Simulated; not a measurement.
## PtS: single point with PBE

Crystal: PtS.

```xyz
4
Lattice="3.4945 0.0000 0.0000 0.0000 3.4945 0.0000 0.0000 0.0000 6.1163" Properties=species:S:1:pos:R:3 pbc="T T T"
Pt    0.0000    1.7472    0.0000
Pt    1.7472    0.0000    3.0581
S     0.0000    0.0000    1.5291
S     0.0000    0.0000    4.5872
```

The cell comes from a database or a generator and needn't be the stable form of this composition.

```json
{"Program": "unnamed code", "Task": "single point", "Functional": "PBE", "Potentials or basis": "built-in PAW", "Cutoff": "420 eV (not typed: the program's choice for these potentials)", "k mesh": "8 × 8 × 5", "Occupations": "gaussian, width 0.016 eV", "Spin": "no spin polarisation"}
```

```json
{"Pressure": "2.6 GPa", "Band gap on the k mesh": "0.46 eV, direct"}
```

Stress tensor (GPa, compression positive):
```
2.65 0.00 0.00
0.00 2.65 0.00
0.00 0.00 2.41
```

Levels at points of the mesh, in eV from the valence-band top:
```tsv
k point	band 21	band 22	band 23	band 24	band 25	band 26	band 27	band 28
(0.00, 0.00, 0.00)	-2.10	-1.87	-1.79	-1.45	3.44	3.44	3.65	5.27
(0.00, -0.50, 0.00)	-2.07	-0.92	-0.43	-0.33	1.41	2.65	2.80	5.03
(-0.50, -0.50, 0.00)	-2.28	-1.87	0.00	0.00	0.46	1.37	4.25	5.86
```

Wall time 5.6 s on 2 threads of Intel(R) Xeon(R) Processor @ 2.50GHz (Skylake/Cascade Lake) (shared host), peak memory 0.41 GiB.

Caveat: odd divisions of the mesh miss points on the zone boundary, where band edges often lie, so the gap on the mesh can be too wide; spin-orbit coupling is left out, which moves the levels of the heavy elements. As with any semilocal functional, this PBE gap is likely too small.
